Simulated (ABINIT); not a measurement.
The system is LuSe.

```xyz
2
Lattice="0.0000 2.7880 2.7880 2.7880 0.0000 2.7880 2.7880 2.7880 0.0000" Properties=species:S:1:pos:R:3 pbc="T T T"
Lu    0.0000    0.0000    0.0000
Se    2.7880    2.7880    2.7880
```

| Item | Value |
| --- | --- |
| Program | ABINIT 10.8.3 (patched build) |
| Task | single point |
| Functional | PBE |
| Potentials or basis | JTH PAW PBE v2.0 |
| Cutoff | 626 eV |
| k mesh | 8 × 8 × 8 |
| Occupations | fermi-dirac, width 0.05 eV |
| Spin | no spin polarisation |

On this cell: pressure 3.6 GPa; largest force zero by symmetry; band gap on the k mesh none (metal or under the smearing width).

The same run follows on a disturbed copy (atoms moved at random, drawn with an rms of 0.05 Å):

```
Lu Se
1.0
     0.00000    2.78800    2.78800
     2.78800    0.00000    2.78800
     2.78800    2.78800    0.00000
Lu Se
1 1
Direct
  0.01550 0.00010 0.98664
  0.49845 0.50782 0.50102
```

**Question.** What does the disturbed cell give?

**Answer.** The energy (extrapolated to zero smearing) moves by +8.5 meV/atom; pressure 3.8 GPa; largest force 0.506 eV/Å; band gap on the k mesh none (metal or under the smearing width).

Forces in eV/Å, atoms in the order of the input:
```
Lu   0.464 -0.055 -0.193
Se  -0.464  0.055  0.193
```

Stress tensor (GPa, compression positive):
```
 4.20  0.02  0.05
 0.02  3.61 -0.01
 0.05 -0.01  3.70
```

Of two timed runs behind this (PBE single point; inputs of 2 atoms), the shorter took 2 min of wall time and the longer 15 min, on one thread of Intel Xeon Platinum 8488C (Sapphire Rapids). Launch command: `abinit run.abi > log 2>&1`. The hosts were shared, so the times are rough.
